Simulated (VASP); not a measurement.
# WSe2 in VASP: settings compared

The runs below take WSe2 through relaxation of cell and atoms, with PBE+D3(BJ), PBE.

Everything below comes from runs of VASP 6.6.1. Logs are shortened: lines on timing, memory, paths and dates and some standing lists are left out, and cuts for length are marked.

## 1. The slab as given

The cell holds a slab with vacuum, 9 atoms: a = 3.290 Å, b = 3.290 Å, c = 34.316 Å, α = 90.00°, β = 90.00°, γ = 120.00°.

## 2. Relaxation of cell and atoms, PBE+D3(BJ)

Contents of INCAR:

```
SYSTEM = WSe2
PREC     = Accurate       ! precision mode
ENCUT    = 600            ! plane-wave cutoff, eV
EDIFF    = 1E-6           ! SCF threshold, eV
ISMEAR   = 0              ! smearing method
SIGMA    = 0.03           ! smearing width, eV
LREAL    = .FALSE.        ! projectors in reciprocal space
LASPH    = .TRUE.         ! aspherical terms in the spheres
NELM     = 80             ! most SCF steps
ALGO     = Normal         ! electronic algorithm
ISIF     = 3              ! what is computed and relaxed
LWAVE    = .FALSE.        ! write WAVECAR
LCHARG   = .FALSE.        ! write CHGCAR
GGA      = PE             ! functional
IVDW     = 12             ! dispersion correction
IBRION   = 2              ! ionic algorithm
NSW      = 90             ! ionic steps
EDIFFG   = -0.01          ! ionic threshold
LATTICE_CONSTRAINTS= .TRUE. .TRUE. .FALSE.
KPAR     = 4
```

Contents of KPOINTS:

```
Automatic mesh
0
G
  12 12 1
  0 0 0
```

Contents of POSCAR:

```
WSe2
1.0
    3.2900000000      0.0000000000      0.0000000000
   -1.6450000000      2.8492235800      0.0000000000
    0.0000000000      0.0000000000     34.3162600000
Se W
6 3
Direct
    0.3333333300      0.6666666700      0.2622663400
    0.3333333300      0.6666666700      0.3597787200
    0.6666666700      0.3333333300      0.4512438100
    0.6666666700      0.3333333300      0.5487561900
    0.3333333300      0.6666666700      0.6402212800
    0.3333333300      0.6666666700      0.7377336600
    0.6666666700      0.3333333300      0.3110225300
    0.3333333300      0.6666666700      0.5000000000
    0.6666666700      0.3333333300      0.6889774700
```

Potentials or basis: VASP PAW PBE potentials, release 64 (Se, W_sv).

Command:

```sh
$ cat potpaw_PBE.64/Se/POTCAR potpaw_PBE.64/W_sv/POTCAR > POTCAR
$ mpirun -np 4 vasp_std > vasp.out
```

OUTCAR:

```text
SYSTEM = WSe2
   PREC = Accurate
   ENCUT = 600
   EDIFF = 1E-6
   ISMEAR = 0
   LREAL = .FALSE.
   LASPH = .TRUE.
   NELM = 80
   ISIF = 3
   GGA = PE
   IVDW = 12
   IBRION = 2
   NSW = 90
   EDIFFG = -0.01
 IVDW          = 12

 ion  position               nearest neighbor table
   1  0.333  0.667  0.262-   7 2.53   7 2.53   7 2.53
   2  0.333  0.667  0.360-   7 2.53   7 2.53   7 2.53
   3  0.667  0.333  0.451-   8 2.53   8 2.53   8 2.53
   4  0.667  0.333  0.549-   8 2.53   8 2.53   8 2.53
   5  0.333  0.667  0.640-   9 2.53   9 2.53   9 2.53
   6  0.333  0.667  0.738-   9 2.53   9 2.53   9 2.53
   7  0.667  0.333  0.311-   2 2.53   1 2.53   2 2.53   1 2.53   2 2.53   1 2.53
   8  0.333  0.667  0.500-   3 2.53   4 2.53   3 2.53   4 2.53   3 2.53   4 2.53
   9  0.667  0.333  0.689-   5 2.53   6 2.53   5 2.53   6 2.53   5 2.53   6 2.53

  LATTYP: Found a hexagonal cell.
 ALAT       =     3.2900000000
 C/A-ratio  =    10.4304741641

  Lattice vectors:

 A1 = (   3.2900000000,   0.0000000000,   0.0000000000)
 A2 = (  -1.6450000000,   2.8492235800,   0.0000000000)
 A3 = (   0.0000000000,   0.0000000000,  34.3162600000)

Analysis of symmetry for initial positions (statically):
=====================================================================
 Subroutine PRICEL returns:
 Original cell was already a primitive cell.

 Routine SETGRP: Setting up the symmetry group for a
 hexagonal supercell.

 Subroutine GETGRP returns: Found 12 space group operations
 (whereof 12 operations were pure point group operations)
 out of a pool of 24 trial point group operations.

The static configuration has the point symmetry D_3h.

Analysis of symmetry for dynamics (positions and initial velocities):
=====================================================================
 Subroutine PRICEL returns:
 Original cell was already a primitive cell.

 Routine SETGRP: Setting up the symmetry group for a
 hexagonal supercell.

 Subroutine GETGRP returns: Found 12 space group operations
 (whereof 12 operations were pure point group operations)
 out of a pool of 24 trial point group operations.

The dynamic configuration has the point symmetry D_3h.

 Subroutine INISYM returns: Found 12 space group operations
 (whereof 12 operations are pure point group operations),
 and found     1 'primitive' translations

----------------------------------------------------------------------------------------

                                     Primitive cell

  volume of cell :     321.6788

  direct lattice vectors                    reciprocal lattice vectors
     3.290000000  0.000000000  0.000000000     0.303951368  0.175486404  0.000000000
    -1.645000000  2.849223580  0.000000000     0.000000000  0.350972808  0.000000000
[... 91 lines left out ...]
   ENCUT  =  600.0 eV  44.10 Ry    6.64 a.u.   6.57  6.57 68.54*2*pi/ulx,y,z
   NELM   =     80;   NELMIN=  2; NELMDL= -5     # of ELM steps
   EDIFF  = 0.1E-05   stopping-criterion for ELM
   LREAL  =      F    real-space projection
   EDIFFG = -.1E-01   stopping-criterion for IOM
   NSW    =     90    number of steps for IOM
   IBRION =      2    ionic relax: 0-MD 1-quasi-New 2-CG
   NFREE  =      1    steps in history (QN), initial steepest desc. (CG)
   ISIF   =      3    stress and relaxation
   ISYM   =      2    0-nonsym 1-usesym 2-fastsym
   POTIM  = 0.5000    time-step for ionic-motion
   TEBEG  =    0.0;   TEEND  =   0.0 temperature during run
   PSTRESS=    0.0 pullay stress
   NELECT =      78.0000    total number of electrons
   NUPDOWN=      -1.0000    fix difference up-down
   EMIN   =  10.00;   EMAX   =-10.00  energy-range for DOS
   EFERMI =   0.00;   METHOD = LEGACY
   ISMEAR =     0;   SIGMA  =   0.03  broadening in eV -4-tet -1-fermi 0-gaus
   EFERMI_NEDOS =   21; number of points for ismear=-14 and -15
   IALGO  =     38    algorithm
   IMIX   =      4    mixing-type and parameters
     AMIX     =   0.40;   BMIX     =  1.00
     AMIX_MAG =   1.60;   BMIX_MAG =  1.00
  volume/ion in A,a.u.               =      35.74       241.20
  Fermi-wavevector in a.u.,A,eV,Ry     =   1.020859  1.929143 14.179341  1.042152
  Thomas-Fermi vector in A             =   2.154451
   LORBIT       =      0    0 simple, 1 ext, 2 COOP (PROOUT), +10 PAW based schemes
   GGA     = PE    functional components
   LHFCALC =     F    Hartree Fock is set to
   AEXX    =    0.0000 exact exchange contribution
   IVDW    =    12    specifies the selected vdW correction
   LEPSILON=     F    determine dielectric tensor
   LRPA    =     F    only Hartree local field effects (RPA)
 conjugate gradient relaxation of ions
 non-spin polarized calculation
 Gauss-broadening in eV      SIGMA  =   0.03
  energy-cutoff  :      600.00
  volume of cell :      321.68
 maximum number of plane-waves:     10901
 NGX is ok and might be reduce to    28
   NGX = 13   NGY = 13   NGZ =137

--------------------------------------- Ionic step        1  -------------------------------------------

 number of electron      78.0000002 magnetization

 Free energy of the ion-electron system (eV)
  ---------------------------------------------------
  ext. energy  EPLUGINS =         0.00000000
  ---------------------------------------------------
  free energy    TOTEN  =       -64.74089297 eV

  energy without entropy =      -64.74089297  energy(sigma->0) =      -64.74089297

------------------------ aborting loop because EDIFF is reached ----------------------------------------

 Edisp (eV)   -3.78785

 E8    (eV) :    -1.7242
[... 126 lines left out ...]
  FREE ENERGIE OF THE ION-ELECTRON SYSTEM (eV)
  ---------------------------------------------------
  free  energy   TOTEN  =       -68.5356793368 eV

  energy  without entropy=      -68.5356793368  energy(sigma->0) =      -68.53567934

[... ionic steps 4 to 23 ...]

--------------------------------------- Ionic step       24  -------------------------------------------

 number of electron      78.0000000 magnetization

------------------------ aborting loop because EDIFF is reached ----------------------------------------
[... 89 lines left out ...]
--------------------------------------- Ionic step       26  -------------------------------------------

 number of electron      78.0000000 magnetization

 Free energy of the ion-electron system (eV)
  ---------------------------------------------------
  ext. energy  EPLUGINS =         0.00000000
  ---------------------------------------------------
  free energy    TOTEN  =       -64.70104310 eV

  energy without entropy =      -64.70104310  energy(sigma->0) =      -64.70104310

 E-fermi :   1.7698     XC(G=0):  -6.4157

 val. band max:        1.4593179917   @ k =   0.0000   0.0000   0.0000
 cond. band min:       2.5506936998   @ k =   0.1667   0.1667   0.0000
 fundamental gap:      1.0913757081
 Fermi energy:         1.7697636297

 k-point     1 :       0.0000    0.0000    0.0000
  band No.  band energies     occupation
      1     -72.8145      2.00000
      2     -72.8111      2.00000
      3     -72.8111      2.00000
      4     -37.0616      2.00000
      5     -37.0575      2.00000
      6     -37.0575      2.00000
[... 960 lines left out ...]
  FREE ENERGIE OF THE ION-ELECTRON SYSTEM (eV)
  ---------------------------------------------------
  free  energy   TOTEN  =       -68.5419911810 eV

  energy  without entropy=      -68.5419911810  energy(sigma->0) =      -68.54199118

 reached required accuracy - stopping structural energy minimisation
```

CONTCAR:

```text
WSe2
   1.00000000000000
     3.2827446237624875   -0.0000000000000004    0.0000000000000000
    -1.6413723118812438    2.8429402398535824    0.0000000000000000
     0.0000000000000000    0.0000000000000000   34.3162599999999998
  Se              W
     6     3
Direct
     0.3333333300000021    0.6666666699999979    0.2643492966056696
     0.3333333300000021    0.6666666699999979    0.3626834795915583
     0.6666666699999979    0.3333333300000021    0.4508943914247583
     0.6666666699999979    0.3333333300000021    0.5491056085752420
     0.3333333300000021    0.6666666699999979    0.6373165204084414
     0.3333333300000021    0.6666666699999979    0.7356507033943304
     0.6666666699999979    0.3333333300000021    0.3135218546125285
     0.3333333300000021    0.6666666699999979    0.5000000000000000
     0.6666666699999979    0.3333333300000021    0.6864781453874711

  0.00000000E+00  0.00000000E+00  0.00000000E+00
  0.00000000E+00  0.00000000E+00  0.00000000E+00
  0.00000000E+00  0.00000000E+00  0.00000000E+00
  0.00000000E+00  0.00000000E+00  0.00000000E+00
  0.00000000E+00  0.00000000E+00  0.00000000E+00
  0.00000000E+00  0.00000000E+00  0.00000000E+00
  0.00000000E+00  0.00000000E+00  0.00000000E+00
  0.00000000E+00  0.00000000E+00  0.00000000E+00
  0.00000000E+00  0.00000000E+00  0.00000000E+00
```

Run time: 43 min. Hardware: 4 MPI ranks of Intel Xeon Platinum 8375C at 2.90GHz (Ice Lake), shared host; peak memory 0.74 GiB.

Results:

```
Free energy                            : -68.5420 eV
Relaxed volume                         : 35.58 Å³/atom
Relaxed cell                           : a = 3.283 Å, b = 3.283 Å, c = 34.316 Å, α = 90.00°, β = 90.00°, γ = 120.00°
Space group after relaxing (to 0.05 Å) : P-6m2 (No. 187)
Energy gained by relaxing              : 1.5 meV/atom
Ionic steps                            : 26
Largest force after relaxing           : 0.009 eV/Å
Band gap on the k mesh                 : 1.09 eV, indirect (least direct gap 1.59 eV)
Dispersion energy per atom             : -0.427 eV
```

Forces in eV/Å, atoms in the order of the input:
```
Se   0.000  0.000 -0.001
Se   0.000  0.000 -0.005
Se   0.000  0.000 -0.009
Se   0.000  0.000  0.009
Se   0.000  0.000  0.005
Se   0.000  0.000  0.001
W    0.000  0.000  0.003
W    0.000  0.000  0.000
W    0.000  0.000 -0.003
```

The path:
```
step  energy change (eV)  largest force (eV/Å)  pressure (GPa)  volume (Å³)
   1              0.0000                0.2392            0.30       321.68
   2             -0.0069                0.0299           -0.36       322.20
   3             -0.0069                0.0381           -0.34       322.18
   4             -0.0098                0.0182           -0.05       319.69
   5             -0.0099                0.0149           -0.10       320.08
   6             -0.0099                0.0151           -0.10       320.04
   7             -0.0099                0.0169           -0.08       319.87
   8             -0.0099                0.0154           -0.09       320.00
   9             -0.0099                0.0181           -0.10       320.01
  10             -0.0101                0.0274           -0.12       320.02
  11             -0.0103                0.0462           -0.16       320.05
  12             -0.0104                0.0828           -0.24       320.12
  13             -0.0104                0.0828           -0.24       320.11
  14             -0.0104                0.0820           -0.24       320.10
  15             -0.0105                0.0814           -0.23       320.07
  16             -0.0106                0.0803           -0.21       320.00
  17             -0.0109                0.0777           -0.18       319.87
  18             -0.0112                0.0724           -0.12       319.62
  19             -0.0114                0.0617            0.01       319.10
  20             -0.0118                0.0557            0.00       319.23
  21             -0.0127                0.0383           -0.01       319.61
  22             -0.0129                0.0466           -0.03       320.36
  23             -0.0131                0.0331           -0.01       320.07
  24             -0.0131                0.0341           -0.02       320.09
  25             -0.0132                0.0177            0.00       320.16
  26             -0.0133                0.0094            0.02       320.26
```

Final structure:
```yaml
crystal:
  lattice:
    - [3.28274, 0.00000, 0.00000]
    - [-1.64137, 2.84294, 0.00000]
    - [0.00000, 0.00000, 34.31626]
  atoms:
    - { symbol: Se, position: [0.33333, 0.66667, 0.26435] }
    - { symbol: Se, position: [0.33333, 0.66667, 0.36268] }
    - { symbol: Se, position: [0.66667, 0.33333, 0.45089] }
    - { symbol: Se, position: [0.66667, 0.33333, 0.54911] }
    - { symbol: Se, position: [0.33333, 0.66667, 0.63732] }
    - { symbol: Se, position: [0.33333, 0.66667, 0.73565] }
    - { symbol: W, position: [0.66667, 0.33333, 0.31352] }
    - { symbol: W, position: [0.33333, 0.66667, 0.50000] }
    - { symbol: W, position: [0.66667, 0.33333, 0.68648] }
```

Caveat: spin-orbit coupling is left out, which moves the levels of the heavy elements. Expect the measured gap to be larger: semilocal functionals such as PBE lack the derivative discontinuity.

## 3. Relaxation of cell and atoms, PBE+D3(BJ)

This run uses another cell than the first one, of 35.58 Å³/atom, 0.996 times its volume.

INCAR, as its differences from that of step 2:

```diff
@@ -3,3 +3,3 @@
 ENCUT    = 600            ! plane-wave cutoff, eV
-EDIFF    = 1E-6           ! SCF threshold, eV
+EDIFF    = 1E-7           ! SCF threshold, eV
 ISMEAR   = 0              ! smearing method
@@ -17,3 +17,3 @@
 NSW      = 90             ! ionic steps
-EDIFFG   = -0.01          ! ionic threshold
+EDIFFG   = -0.005         ! ionic threshold
 LATTICE_CONSTRAINTS= .TRUE. .TRUE. .FALSE.
```

KPOINTS is that of step 2.

Contents of POSCAR:

```
WSe2                                    
1.0
    3.2827446238     -0.0000000000      0.0000000000
   -1.6413723119      2.8429402399      0.0000000000
    0.0000000000      0.0000000000     34.3162600000
  Se              W             
     6     3
Direct
     0.3333333300000021    0.6666666699999979    0.2643492966056696
     0.3333333300000021    0.6666666699999979    0.3626834795915583
     0.6666666699999979    0.3333333300000021    0.4508943914247583
     0.6666666699999979    0.3333333300000021    0.5491056085752420
     0.3333333300000021    0.6666666699999979    0.6373165204084414
     0.3333333300000021    0.6666666699999979    0.7356507033943304
     0.6666666699999979    0.3333333300000021    0.3135218546125285
     0.3333333300000021    0.6666666699999979    0.5000000000000000
     0.6666666699999979    0.3333333300000021    0.6864781453874711
```

Potentials or basis: VASP PAW PBE potentials, release 64 (Se, W_sv).

Command:

```sh
$ cat potpaw_PBE.64/Se/POTCAR potpaw_PBE.64/W_sv/POTCAR > POTCAR
$ mpirun -np 4 vasp_std > vasp.out
```

Run time: 10 min. Hardware: 4 MPI ranks of Intel Xeon Platinum 8375C at 2.90GHz (Ice Lake), shared host; peak memory 0.72 GiB.

Results (log left out):

- Free energy: -68.5419 eV
- Relaxed volume: 35.59 Å³/atom
- Relaxed cell: a = 3.283 Å, b = 3.283 Å, c = 34.316 Å, α = 90.00°, β = 90.00°, γ = 120.00°
- Space group after relaxing (to 0.05 Å): P-6m2 (No. 187)
- Energy gained by relaxing: 0.0 meV/atom
- Ionic steps: 3
- Largest force after relaxing: 0.005 eV/Å
- Band gap on the k mesh: 1.09 eV, indirect (least direct gap 1.59 eV)
- Dispersion energy per atom: -0.427 eV

Forces in eV/Å, atoms in the order of the input:
```
Se   0.000  0.000  0.003
Se   0.000  0.000 -0.005
Se   0.000  0.000 -0.003
Se   0.000  0.000  0.003
Se   0.000  0.000  0.005
Se   0.000  0.000 -0.003
W    0.000  0.000 -0.001
W    0.000  0.000  0.000
W    0.000  0.000  0.001
```

Final structure:
```
CELL_PARAMETERS angstrom
3.28312 0.00000 0.00000
-1.64156 2.84327 0.00000
0.00000 0.00000 34.31626
ATOMIC_POSITIONS crystal
Se 0.33333 0.66667 0.26435
Se 0.33333 0.66667 0.36268
Se 0.66667 0.33333 0.45089
Se 0.66667 0.33333 0.54911
Se 0.33333 0.66667 0.63732
Se 0.33333 0.66667 0.73565
W 0.66667 0.33333 0.31352
W 0.33333 0.66667 0.50000
W 0.66667 0.33333 0.68648
```

Levels at points of the mesh, in eV from the valence-band top:
```
           k point  band 35  band 36  band 37  band 38  band 39  band 40  band 41  band 42  band 43  band 44
(0.00, 0.00, 0.00)    -1.38    -1.38    -0.91    -0.27     0.00     2.69     2.69     2.71     2.71     2.76
(0.50, 0.00, 0.00)    -1.27    -1.24    -1.23    -1.12    -1.02     2.22     2.25     2.26     2.41     2.58
```

Caveat: spin-orbit coupling is left out, which moves the levels of the heavy elements. A hybrid or GW would open this gap; PBE tends to underestimate it.

(Continued in part 2 of 2.)
